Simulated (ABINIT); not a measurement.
The system is ZrS.

```
CELL_PARAMETERS angstrom
0.00000 2.62500 2.62500
2.62500 0.00000 2.62500
2.62500 2.62500 0.00000
ATOMIC_POSITIONS crystal
Zr 0.00000 0.00000 0.00000
S 0.50000 0.50000 0.50000
```

Base run:

| Property | Result |
| --- | --- |
| Program | ABINIT 10.8.3 (patched build) |
| Functional | r2SCAN |
| Potentials or basis | JTH PAW PBE v2.0 |
| Cutoff | 653 eV |
| k mesh | 12 × 12 × 12 |
| Occupations | fermi-dirac, width 0.05 eV |
| Spin | no spin polarisation |

Its results: band gap on the k mesh none (metal or under the smearing width); pressure -2.1 GPa.

Q: The run is repeated on the same cell with these changes: functional from r2SCAN to PBEsol; cutoff from 653 eV to 544 eV; fine-grid cutoff from 1251.72 eV to 1088.46 eV. What comes out?

A: Band gap on the k mesh none (metal or under the smearing width); pressure -6.7 GPa.

Caveats: the PAW data sets were made with another functional, which shifts forces and pressure a little.

Wall time of the runs with 2 atoms in the input: PBEsol single point, 32 s; r2SCAN single point, 2.1 min. They ran on one thread of Arm Neoverse V1. Launch command: `abinit run.abi > log 2>&1`. Each time covers all that its run computed. The hosts were shared, so the times are rough.
